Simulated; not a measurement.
# Pressure against volume: NiHg

```
Ni Hg
1.0
     2.98500    0.00000    0.00000
     0.00000    2.98500    0.00000
     0.00000    0.00000    3.14000
Ni Hg
1 1
Direct
  0.50000 0.50000 0.50000
  0.00000 0.00000 0.00000
```

The cell comes from COD entry 7221171, which wasn't checked; take it as a given geometry.

No spin–orbit coupling, which matters for the heavy atoms here.

Methods: DFT, PBE, all-electron LAPW, scalar-relativistic; DFT, PBE, PAW with the program's default frozen-core files, scalar-relativistic.

For LAPW: a Γ-centred 11×11×11 k mesh, Fermi–Dirac smearing of 0.05 eV, basis error target 0.25 meV/atom, spin-polarised from start moments Ni1 1.5 μB (the moments died away, and the run ended non-magnetic). PAW takes a cutoff of 420 eV at this cell. The runs share mesh, smearing and spin set-up. Plane-wave (PAW) pressures include the program's estimate of the Pulay term.

The cell above is scaled evenly, with fractional coordinates and shape held.

| V/V(cell) | V (Å³/atom) | P, LAPW (GPa) | P, PAW (GPa) | free energy over the lowest listed, PAW (meV/atom) |
| --- | --- | --- | --- | --- |
| 0.9405 | 13.157 | 33.40 | 33.40 | 197.1 |
| 0.9700 | 13.569 | 25.21 | 25.22 | 121.9 |
| 1.0000 | 13.989 | 18.19 | 18.21 | 65.3 |
| 1.0300 | 14.409 | 12.29 | 12.31 | 25.5 |
| 1.0600 | 14.828 | 7.32 | 7.34 | 0.0 |

Time and hardware: 10 timed runs behind this (inputs of 2 atoms) needed 11 s to 2.6 min of wall time each (median 61 s), on one thread of Intel Xeon Platinum 8559C (Emerald Rapids). Launch command: `dft run input.yaml --threads 1 --pin off --max-ram 3072MiB --backend cpu --events-out ev --progress --plain --runs-dir out`. The hosts were shared, and the program was a development build.
